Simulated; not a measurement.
# SrB6: band structure with PBEsol

**Measured values to compare with.**

“Bulk Band Gaps in Divalent Hexaborides”, 2001, arxiv:cond-mat/0107429 reports, for a bulk crystal of SrB6: band gap 1.15 ± 0.1 eV.

Crystal: SrB6.

```xyz
7
Lattice="4.1900 0.0000 0.0000 0.0000 4.1900 0.0000 0.0000 0.0000 4.1900" Properties=species:S:1:pos:R:3 pbc="T T T"
Sr    0.0000    0.0000    0.0000
B     2.0950    3.3227    2.0950
B     2.0950    0.8673    2.0950
B     3.3227    2.0950    2.0950
B     0.8673    2.0950    2.0950
B     2.0950    2.0950    3.3227
B     2.0950    2.0950    0.8673
```

```json
{"Program": "unnamed code", "Task": "band structure", "Functional": "PBEsol", "Potentials or basis": "all-electron LAPW, scalar-relativistic", "Cutoff": "279 eV (chosen from the basis error)", "Basis error allowed": "0.002 eV/atom", "k mesh": "6 × 6 × 6", "Occupations": "fermi-dirac, width 0.05 eV", "Spin": "no spin polarisation"}
```

| Property | Result |
| --- | --- |
| Pressure | -0.6 GPa |
| Largest force | 0.952 eV/Å |
| Band gap on the k mesh | 0.08 eV, direct |
| Band gap along the path | 0.08 eV, direct |

Forces on the atoms (eV/Å):
```
Sr   0.000  0.000  0.000
B    0.000  0.952  0.000
B    0.000 -0.952  0.000
B    0.952  0.000  0.000
B   -0.952  0.000  0.000
B    0.000  0.000  0.952
B    0.000  0.000 -0.952
```

Levels at the corners of the path, in eV from the valence-band top:
```tsv
point	band 25	band 26	band 27	band 28	band 29	band 30	band 31	band 32	band 33	band 34
Γ	-4.89	-4.89	-0.34	-0.34	-0.34	3.06	3.06	3.06	4.20	4.20
X	-4.45	-2.03	-2.03	-1.44	0.00	0.08	3.74	3.74	4.55	5.20
M	-4.54	-2.58	-2.58	-1.17	-1.17	3.53	3.53	5.33	5.36	5.97
Γ	-4.89	-4.89	-0.34	-0.34	-0.34	3.06	3.06	3.06	4.20	4.20
R	-3.63	-3.63	-0.85	-0.85	-0.85	5.07	5.52	6.90	6.90	6.90
X	-4.45	-2.03	-2.03	-1.44	0.00	0.08	3.74	3.74	4.55	5.20
```

Run time: 5.9 s on 4 threads of Arm Neoverse V1, on a shared host, peak memory 0.36 GiB.

Against the measured gap of SrB6, 1.15 eV (“Bulk Band Gaps in Divalent Hexaborides”, 2001, arxiv:cond-mat/0107429), the calculated 0.08 eV is off by -1.07 eV. So large a miss can be the level of theory's own, or it may mean another phase, state or a wrong row. Spin-orbit coupling on Sr is left out. The value is that of PBEsol, without temperature or zero-point motion. Semilocal functionals fall short of measured gaps as a rule.
